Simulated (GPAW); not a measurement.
# Sn2Ir (Fm-3m) in GPAW: a series of runs, part 2 of 2

GPAW 26.7.0.

## (3) Optical spectrum, PBE

This run uses another cell than the first one, of 21.64 Å³/atom, 1.020 times its volume.

run.py reads:

```python
from ase import Atoms
from ase.dft.bandgap import bandgap
from ase.io import write
from gpaw import GPAW, PW
from gpaw.response.df import DielectricFunction

atoms = Atoms(['Ir', 'Sn', 'Sn'],
              cell=[[0.0, 3.1899873666, 3.1899873666],
                    [3.1899873666, 0.0, 3.1899873666],
                    [3.1899873666, 3.1899873666, 0.0]],
              scaled_positions=[[0.0, 0.0, 0.0],
                                [0.75, 0.75, 0.75],
                                [0.25, 0.25, 0.25]],
              pbc=True)

calc = GPAW(mode=PW(400),
            xc='PBE',
            kpts={'size': (6, 6, 6), 'gamma': True},
            occupations={'name': 'fermi-dirac', 'width': 0.05},
            nbands=36,
            convergence={'density': 1e-06},
            maxiter=150,
            txt='gpaw.txt')
atoms.calc = calc
energy = atoms.get_potential_energy()
calc.write('gs.gpw')
write('result.traj', atoms)
print(f'Energy: {energy:.6f} eV')
print('Fermi level:', round(calc.get_fermi_level(), 4), 'eV')
print(f'Gap: {bandgap(calc)[0]:.4f} eV, direct: {bandgap(calc, direct=True)[0]:.4f} eV')

dense = calc.fixed_density(kpts={'size': (14, 14, 14), 'gamma': True},
                           nbands=58, convergence={'bands': 52, 'eigenstates': 1e-7},
                           update_fermi_level=True, txt='dense.txt')
dense.write('dense.gpw', mode='all')

df = DielectricFunction('dense.gpw', frequencies={'type': 'nonlinear', 'domega0': 0.05, 'omega2': 10},
                        eta=0.1, ecut=50, nbands=52, rate='eta', txt='df.txt')
for direction in ['x']:
    df.get_dielectric_function(xc='RPA', direction=direction, filename=f'df_{direction}.csv')
```

Potentials or basis: GPAW PAW data sets (gpaw-data 1.2.1), pw.

Command:

```
> OMP_NUM_THREADS=1 python run.py
```

gpaw.txt:

```text
__  _  _
 | _ |_)|_||  |
 |__||  | ||/\| - 26.7.0

Input parameters:
  mode=PW(ecut=400.0),
  convergence={'density': 1e-06},
  kpts=MonkhorstPack(size=(6, 6, 6), gamma=True),
  maxiter=150,
  nbands=36,
  occupations=Occupations(name='fermi-dirac', width=0.05),
  xc=XC(name='PBE')

Diagonalizing LCAO Hamiltonian
Converting LCAO to pw mode

                      Sn

            Sn

       Ir

Atoms  # Å, Bohr magnetons
|   | symbol |        x |        y |        z |    initial magnetic moments |
|---|--------|----------|----------|----------|-----------------------------|
| 0 |     Ir | 0.000000 | 0.000000 | 0.000000 | ( 0.0000,  0.0000,  0.0000) |
| 1 |     Sn | 4.784981 | 4.784981 | 4.784981 | ( 0.0000,  0.0000,  0.0000) |
| 2 |     Sn | 1.594994 | 1.594994 | 1.594994 | ( 0.0000,  0.0000,  0.0000) |

Unit cell  # Å
| periodic |        x |        y |        z |  lengths |    angles |
|----------|----------|----------|----------|----------|-----------|
|      yes | 0.000000 | 3.189987 | 3.189987 | 4.511323 | 60.000000 |
|      yes | 3.189987 | 0.000000 | 3.189987 | 4.511323 | 60.000000 |
|      yes | 3.189987 | 3.189987 | 0.000000 | 4.511323 | 60.000000 |

Number of symmetries: 48
Symmetry operations  # r_c * U_cc + t_c -> r_c
|    | kind |            matrix            |
|----|------|------------------------------|
|  0 |  σ   |  1, 0, 0,  1, 0,-1,  1,-1, 0 |
|  1 |  C2  |  1, 0, 0,  1,-1, 0,  1, 0,-1 |
|  2 |  E   |  1, 0, 0,  0, 1, 0,  0, 0, 1 |
|  3 |  σ   |  1, 0, 0,  0, 0, 1,  0, 1, 0 |
|  4 |  C4  |  1, 0,-1,  1, 0, 0,  1,-1, 0 |
|  5 |  S6  |  1, 0,-1,  1,-1, 0,  1, 0, 0 |
|  6 |  σ   |  1, 0,-1,  0, 1,-1,  0, 0,-1 |
|  7 |  C3  |  1, 0,-1,  0, 0,-1,  0, 1,-1 |
|  8 |  S6  |  1,-1, 0,  1, 0, 0,  1, 0,-1 |
|  9 |  C4  |  1,-1, 0,  1, 0,-1,  1, 0, 0 |
| 10 |  C3  |  1,-1, 0,  0,-1, 1,  0,-1, 0 |
| 11 |  σ   |  1,-1, 0,  0,-1, 0,  0,-1, 1 |
| 12 |  σ   |  0, 1, 0,  1, 0, 0,  0, 0, 1 |
| 13 |  C4  |  0, 1, 0,  0, 1,-1, -1, 1, 0 |
| 14 |  C3  |  0, 1, 0,  0, 0, 1,  1, 0, 0 |
| 15 |  S6  |  0, 1, 0, -1, 1, 0,  0, 1,-1 |
| 16 |  C2  |  0, 1,-1,  1, 0,-1,  0, 0,-1 |
| 17 |  σ   |  0, 1,-1,  0, 1, 0, -1, 1, 0 |
| 18 |  S4  |  0, 1,-1,  0, 0,-1,  1, 0,-1 |
| 19 |  C4  |  0, 1,-1, -1, 1, 0,  0, 1, 0 |
| 20 |  C3  |  0, 0, 1,  1, 0, 0,  0, 1, 0 |
| 21 |  σ   |  0, 0, 1,  0, 1, 0,  1, 0, 0 |
| 22 |  S6  |  0, 0, 1,  0,-1, 1, -1, 0, 1 |
| 23 |  C4  |  0, 0, 1, -1, 0, 1,  0,-1, 1 |
| 24 |  S4  |  0, 0,-1,  1, 0,-1,  0, 1,-1 |
| 25 |  C3  |  0, 0,-1,  0, 1,-1,  1, 0,-1 |
| 26 |  C2  |  0, 0,-1,  0,-1, 0, -1, 0, 0 |
| 27 |  S6  |  0, 0,-1, -1, 0, 0,  0,-1, 0 |
| 28 |  S4  |  0,-1, 1,  1,-1, 0,  0,-1, 0 |
| 29 |  C4  |  0,-1, 1,  0, 0, 1, -1, 0, 1 |
| 30 |  C2  |  0,-1, 1,  0,-1, 0,  1,-1, 0 |
| 31 |  σ   |  0,-1, 1, -1, 0, 1,  0, 0, 1 |
| 32 |  C3  |  0,-1, 0,  1,-1, 0,  0,-1, 1 |
| 33 |  S6  |  0,-1, 0,  0, 0,-1, -1, 0, 0 |
| 34 |  S4  |  0,-1, 0,  0,-1, 1,  1,-1, 0 |
| 35 |  C2  |  0,-1, 0, -1, 0, 0,  0, 0,-1 |
| 36 |  C2  | -1, 1, 0,  0, 1, 0,  0, 1,-1 |
| 37 |  S6  | -1, 1, 0,  0, 1,-1,  0, 1, 0 |
| 38 |  S4  | -1, 1, 0, -1, 0, 1, -1, 0, 0 |
| 39 |  C3  | -1, 1, 0, -1, 0, 0, -1, 0, 1 |
| 40 |  S6  | -1, 0, 1,  0, 0, 1,  0,-1, 1 |
| 41 |  C2  | -1, 0, 1,  0,-1, 1,  0, 0, 1 |
| 42 |  C3  | -1, 0, 1, -1, 1, 0, -1, 0, 0 |
| 43 |  S4  | -1, 0, 1, -1, 0, 0, -1, 1, 0 |
| 44 |  C2  | -1, 0, 0,  0, 0,-1,  0,-1, 0 |
| 45 |  i   | -1, 0, 0,  0,-1, 0,  0, 0,-1 |
| 46 |  σ   | -1, 0, 0, -1, 1, 0, -1, 0, 1 |
| 47 |  C2  | -1, 0, 0, -1, 0, 1, -1, 1, 0 |

BZ-sampling:
  Number of BZ points: 216
  Number of IBZ points: 16

  Monkhorst-Pack size: [6, 6, 6]
  Monkhorst-Pack shift: [0.08333333333333333, 0.08333333333333333, 0.08333333333333333]

K-points  # in reciprocal-cell coordinates
|     |                                coordinates |     weight |
|-----|--------------------------------------------|------------|
|   0 | (  0.00000000,   0.00000000,   0.00000000) | 0.00462963 |
|   1 | (  0.16666667,   0.16666667,   0.00000000) | 0.02777778 |
|   2 | (  0.16666667,   0.16666667,   0.16666667) | 0.03703704 |
|   3 | (  0.33333333,   0.16666667,   0.16666667) | 0.05555556 |
|   4 | (  0.33333333,   0.33333333,  -0.33333333) | 0.05555556 |
|   5 | (  0.33333333,   0.33333333,   0.00000000) | 0.02777778 |
|   6 | (  0.33333333,   0.33333333,   0.16666667) | 0.11111111 |
|   7 | (  0.33333333,   0.33333333,   0.33333333) | 0.03703704 |
|   8 | (  0.50000000,   0.33333333,  -0.33333333) | 0.11111111 |
|   9 | (  0.50000000,   0.33333333,  -0.16666667) | 0.05555556 |
| ... |                                            |            |
|  15 | (  0.50000000,   0.50000000,   0.50000000) | 0.01851852 |

Plane wave coefficients: 1243
Cutoff: 400.0 eV

Spin-components: 1 (collinear spins)
Bands:           36
Projectors:      18
Spin-degeneracy: 2
Datatype:        complex128

Parallelization:
  kpt:    1
  domain: 1
  band:   1

Density:
  Valence electrons: 43.0
  Components: 1
  Grid points: [21 21 21]
  Charge: 0.0  # |e|

Potential:
  Grid points: [21 21 21]

species:
  Ir:
    name:    Iridium
    Z:       77.0
    valence: 15
    core:    62
    charge:  0.0  # [|e|]
    compensation charges:
      type: gauss
      rc: 0.40  # [Å]
      lmax: 2
    cutoffs:
      filter: 2.40  # [Å]
      core: 2.36  # [Å]
    projectors
    | kind |    occ | energy [eV] | rcut [Å] |
    |------|--------|-------------|----------|
    |   6s |  2.000 |      -6.307 |    1.296 |
    |   5p |  6.000 |     -54.741 |    1.328 |
    |   6p |  0.000 |      -1.224 |    1.328 |
    |   5d |  7.000 |      -7.169 |    1.286 |
    |    s |        |      20.905 |    1.296 |
    |    d |        |      20.043 |    1.286 |

    Using partial waves for Ir as LCAO basis

  Sn:
    name:    Tin
    Z:       50.0
    valence: 14
    core:    36
    charge:  0.0  # [|e|]
    compensation charges:
      type: gauss
      rc: 0.38  # [Å]
      lmax: 2
    cutoffs:
      filter: 2.23  # [Å]
      core: 2.35  # [Å]
    projectors
    | kind |    occ | energy [eV] | rcut [Å] |
    |------|--------|-------------|----------|
    |   5s |  2.000 |     -10.538 |    1.201 |
    |   5p |  2.000 |      -3.696 |    1.270 |
    |   4d | 10.000 |     -25.845 |    1.185 |
    |    s |        |      16.674 |    1.201 |
    |    p |        |      23.515 |    1.270 |
    |    d |        |       1.367 |    1.185 |

    Using partial waves for Sn as LCAO basis

Reference energy: -820506.235950  # eV

eigensolver:
  PPCG
  Converge bands: occupied
  niter=2

density mixing:
  MSR1-Mixer
  Pratt-step length: 0.05
  Maximum mixing coefficient: 0.75
  Old densities: 10
  SVD Regularization: 0.005
  Good broyden scale: 1.0
  Trust region scale: 1.0
  Backstep threshold: 4.0
  History deletion threshold: 6.0
  Fourier metric: weight=20.0, sigma=0.015

occupation numbers:
  Fermi-Dirac:
    width: 0.0500  # eV

poisson solver:
  ecut: 3200.0  # eV

xc functional:
  name: PBE with 2 nearest neighbor stencil

convergence criteria:
- Maximum integral of absolute [dens]ity change: 1e-06 electrons / valence electron
- Maximum [total energy] change in last 3 cyles: 0.0005 eV / valence electron
- Maximum integral of absolute [eigenst]ate change: 4e-08 eV^2 / valence electron
maximum number of iterations: 150

SCF iterations
|iter     | |      energy | eigst |  dens |
|---------|-|-------------|-------|-------|
|iter:   1| |  -18.748296 | +0.12 |       |
|iter:   2| |  -18.547538 | -1.78 | -1.27 |
|iter:   3| |  -18.072963 | -2.08 | -1.33 |
|iter:   4| |  -18.034139 | -3.13 | -1.64 |
|iter:   5| |  -18.035139 | -3.12 | -1.90 |
|iter:   6| |  -18.036812c| -4.27 | -2.52 |
|iter:   7| |  -18.037203c| -4.72 | -2.93 |
|iter:   8| |  -18.037215c| -6.30 | -3.80 |
|iter:   9| |  -18.037216c| -7.69c| -4.49 |
|iter:  10| |  -18.037216c| -7.68c| -4.95 |
|iter:  11| |  -18.037216c| -8.32c| -6.13c|

Converged in 11 steps
Energy contributions relative to reference atoms: (reference = -820506.235950)

Energy contributions:
  Kinetic:          24.856917
  Coulomb:         -21.082102
  Zero:             -0.121237
  External:          0.000000
  Xc:              -21.682026
  Entropy:          -0.017535
  Spinorbit:         0.000000
  ----------------------------
  Free energy:     -18.045984
  Extrapolated:    -18.037216

dipole moment: (-22.961165, -22.961165, -22.961165)  # |e|*Ang

Fermi level: 9.059
Eigenvalues  # (at kpt = [0.000, 0.000, 0.000])
| band index |      eig [eV] | occ [0-2] |
|------------|---------------|-----------|
|          0 |       -39.469 |     2.000 |
|        ... |               |           |
|         12 |       -12.075 |     2.000 |
|         13 |        -2.341 |     2.000 |
|         14 |         4.746 |     2.000 |
|         15 |         4.746 |     2.000 |
|         16 |         4.746 |     2.000 |
|         17 |         6.776 |     2.000 |
[... 8 lines left out ...]
|         26 |        13.612 |     0.000 |
|         27 |        13.612 |     0.000 |
|        ... |               |           |
|         35 |        26.068 |     0.000 |

No gap
No difference between direct/indirect transitions
# Writing to gs.gpw (mode='')
```

What came out:

```
Free energy            : -18.0460 eV
Band gap on the k mesh : none (metal or under the smearing width)
```

Dielectric function (mean over the directions given):
| energy (eV) | real part | imaginary part |
| --- | --- | --- |
| 0.41 | -146.50 | 111.44 |
| 1.04 | -16.96 | 31.85 |
| 1.66 | -5.92 | 13.97 |
| 2.30 | -0.57 | 13.05 |
| 2.91 | -0.72 | 12.94 |
| 3.56 | -0.48 | 8.83 |
| 4.16 | 2.07 | 8.55 |
| 4.79 | 3.92 | 11.23 |
| 5.53 | -6.23 | 12.23 |
| 6.15 | -5.60 | 7.25 |
| 6.79 | -4.16 | 5.33 |
| 7.38 | -3.90 | 4.07 |
| 8.07 | -3.56 | 3.02 |
| 8.71 | -2.53 | 2.22 |
| 9.27 | -2.20 | 2.00 |
| 10.06 | -1.72 | 1.50 |
| 10.67 | -1.47 | 1.32 |
| 11.31 | -1.08 | 1.03 |
| 11.96 | -0.90 | 0.90 |
| 12.53 | -0.73 | 0.92 |
| 13.24 | -0.57 | 0.74 |
| 13.85 | -0.51 | 0.80 |
| 14.61 | -0.43 | 0.61 |
| 15.26 | -0.26 | 0.50 |
| 15.94 | -0.16 | 0.48 |
| 16.64 | -0.09 | 0.42 |
| 17.36 | 0.03 | 0.29 |
| 18.12 | 0.12 | 0.30 |
| 18.90 | 0.23 | 0.24 |
| 19.87 | 0.35 | 0.22 |

Caveat: the intraband term hangs on this k mesh; the long-wavelength limit can be off by several per cent where d states take part; independent-particle spectra lack excitons. Spin-orbit coupling is left out, which matters for the levels of Ir.
